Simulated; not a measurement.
## In vacancy in InP

Method: DFT PBE, scalar-relativistic, plane waves, PAW. (420 eV cutoff, 2×2×2 k-mesh, shifted by half a step, Gaussian smearing of 0.02 eV, collinear spin)

Host crystal, relaxed:

```
In P
1.0
     0.00000    2.97989    2.97989
     2.97989    0.00000    2.97989
     2.97989    2.97989    0.00000
In P
1 1
Direct
  0.00000 0.00000 0.00000
  0.25000 0.25000 0.25000
```

Supercell of 32 atoms, rows in host cell vectors: 3 -1 -1; -1 3 -1; -1 -1 3. Atoms relax at the host's cell, keeping the symmetry that the supercell leaves at the site. The cell is small, so energies carry finite-size errors of tenths of an eV. The host's Kohn–Sham gap is 0.44 eV. Atoms are taken from and returned to the elements' standard states. Charged cells are corrected for image charges with the computed static dielectric tensor (mean 15.1) and aligned with the host's potential at far atoms (alignment terms reach 1.36 eV; the program doubts the alignment in some charges, where it is up to 1.36 eV). No band-filling term is added, and the Fermi level counts from the host's valence band top.

Starting moments were lost in some runs.

Defect: In vacancy at (0.000, 0.000, 0.000) of the host cell.

**Question.** What is the formation energy of the neutral defect?

**Answer.** 4.46 eV.

**Question.** Does the neutral defect carry a moment, and how do its surroundings relax?

**Answer.** It changes the cell's moment by 1.50 μB (a fraction, from partly filled bands). The nearest neighbours before are 4 P at 2.58 Å; after relaxation the atoms near the site are 4 P at 2.48 Å; the largest move is 0.10 Å.

**Question.** Charges 0, -1, -2, -3 were computed. Which is stable where in the gap?

**Answer.** Among the charges computed the stable one is -1 at the valence band top, changing to -2 at 0.43 eV. In charge 0, -3 the extra carrier would gain by moving to a band edge of the host, so it isn't bound in the gap. In charge 0, -1, -2 the cell has partly filled bands: a level of the defect may be part filled, the carrier may sit in the host's bands, or levels may cross between the k points, so transitions that involve it are doubtful. Without the alignment that the program doubts, the level (-1/-2) would lie at -0.03 eV, outside the gap, so these runs don't decide whether the defect changes charge there. Without the alignment that the program doubts, the level (-2/-3) would lie at 0.28 eV, inside the gap, so these runs don't decide whether the defect changes charge there. Levels between neighbouring charges: (0/-1) 0.00 eV, (-1/-2) 0.43 eV, (-2/-3) 0.69 eV.

Cost: 7 of the runs behind this needed 5.6 s to 2.4 min of wall time each (median 95 s), on 1 to 4 threads of Arm Neoverse V1 or Arm Neoverse V2 (where recorded). For example: PBE single point (32 atoms), 11 s on 4 threads; PBE relaxation (4 runs, 31 atoms), 95 s to 2.4 min each on 4 threads. Launch command of the longest: `dft run input.yaml --threads 4 --pin off --max-ram 6144MiB --backend cpu --events-out ev --progress --plain --runs-dir out`. Each time covers all that its run computed. Some machines were shared with other jobs. The program was a development build.
